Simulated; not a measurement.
# Relaxation: Li2CO3

The command:

```bash
dft run input.yaml --threads 2 --pin off --max-ram 2560MiB --backend cpu --events-out ev --progress --plain --runs-dir out
```

Input:

```yaml
crystal:
  lattice:
    - [4.199819, 2.500752, 0.0]
    - [4.199819, -2.500752, 0.0]
    - [2.59864, 0.0, -5.655825]
  atoms:
    - { symbol: Li, position: [0.6398, 0.7512, 0.1688] }
    - { symbol: Li, position: [0.2488, 0.3602, 0.3312] }
    - { symbol: Li, position: [0.3602, 0.2488, 0.8312] }
    - { symbol: Li, position: [0.7512, 0.6398, 0.6688] }
    - { symbol: C, position: [0.0676, 0.9324, 0.75] }
    - { symbol: C, position: [0.9324, 0.0676, 0.25] }
    - { symbol: O, position: [0.3231, 0.6769, 0.75] }
    - { symbol: O, position: [0.6769, 0.3231, 0.25] }
    - { symbol: O, position: [0.0834, 0.2102, 0.6864] }
    - { symbol: O, position: [0.7898, 0.9166, 0.8136] }
    - { symbol: O, position: [0.9166, 0.7898, 0.3136] }
    - { symbol: O, position: [0.2102, 0.0834, 0.1864] }
  symmetry: { tolerance: 0.0003 }
kpoints:
  mp_grid: { grid: [4, 4, 4], shift: [0, 0, 0] }
magnetization:
  spin_polarized: false
scf:
  occupations: { method: fermi_dirac }
  lower_state_search: "off"
hamiltonian:
  pseudopotentials: { kind: paw }
  xc: pbe
basis:
  ecutwfc: 420
  fft_grid_basis: typed
relax:
  max_steps: 60
  cell: { p_target: 0.0 }
output:
  forces: true
  stress: true
  eigenvalues: true
  bader: true
  populations: true
  elf: true
  write_potential: true
  volumetric_format: npy
  dos:
    e_range: [-12, 8]
    de: 0.05
    projected: { site_lists: { C: [C], Li: [Li], O: [O] } }
  write_density: true
checkpoint:
  read: saved_state
```

Origin of the cell: a database entry, scaled a little.

The smearing width isn't typed, so it takes its default of 0.1 eV.

The saved state is a converged single point of the same cell.

Steps («new basis» is an SCF on plane waves selected anew at the same cell):

```csv
step,ΔF (meV/atom),max force component (eV/Å),P (GPa),volume (Å³),SCF iterations,step was
1,0.0,0.193,0.95,118.80,6,accepted
2,-0.2,0.093,0.42,119.87,5,accepted
3,-0.2,0.022,-0.08,120.91,6,accepted
4,-0.2,0.014,-0.06,120.88,5,accepted
5,-0.3,0.006,0.01,120.76,6,accepted
6,-1.1,0.006,0.15,120.76,6,new basis
7,-0.8,0.247,0.20,121.35,6,rejected
8,-1.0,0.016,0.04,121.10,8,accepted
9,-1.0,0.001,0.00,121.35,6,accepted
10,-1.2,0.001,0.02,121.35,5,new basis
11,-1.2,0.001,0.00,121.45,6,accepted
12,-1.2,0.001,0.00,121.45,4,new basis
```

The starting structure.

Space group C2/c (No. 15); the run's cell has a = 4.888 Å, b = 4.888 Å, c = 6.224 Å, α = 68.98°, β = 68.98°, γ = 61.54°. Shortest distances: C–O 1.28 Å, Li–O 1.90 Å, O–O 2.24 Å, Li–Li 2.72 Å, C–Li 2.81 Å, C–C 3.18 Å.

The relaxed structure.

Space group C2/c (No. 15); the run's cell has a = 4.877 Å, b = 4.877 Å, c = 6.346 Å, α = 69.48°, β = 69.48°, γ = 61.84°. Shortest distances: C–O 1.28 Å, Li–O 1.91 Å, O–O 2.24 Å, Li–Li 2.73 Å, C–Li 2.80 Å, C–C 3.24 Å.

```
CELL_PARAMETERS angstrom
4.18383 2.50584 -0.00149
4.18383 -2.50584 -0.00149
2.59075 0.00000 -5.79319
ATOMIC_POSITIONS crystal
Li 0.64843 0.74885 0.16059
Li 0.25115 0.35157 0.33941
Li 0.35157 0.25115 0.83941
Li 0.74885 0.64843 0.66059
C 0.06489 0.93511 0.75000
C 0.93511 0.06489 0.25000
O 0.32068 0.67932 0.75000
O 0.67932 0.32068 0.25000
O 0.08198 0.21261 0.68512
O 0.78739 0.91802 0.81488
O 0.91802 0.78739 0.31488
O 0.21261 0.08198 0.18512
```

```yaml
Free_energy_lowered_by: 1.2 meV/atom
Volume_change: 2.23 %
Final_pressure: 0.00 GPa
Relaxation_steps_listed: 12
```

Caveats: the relaxation held the start's symmetry, so the end may be a saddle point.

The run took 3 min on 2 threads of Arm Neoverse N1, on a shared host, peak memory 0.45 GiB, from a saved density.
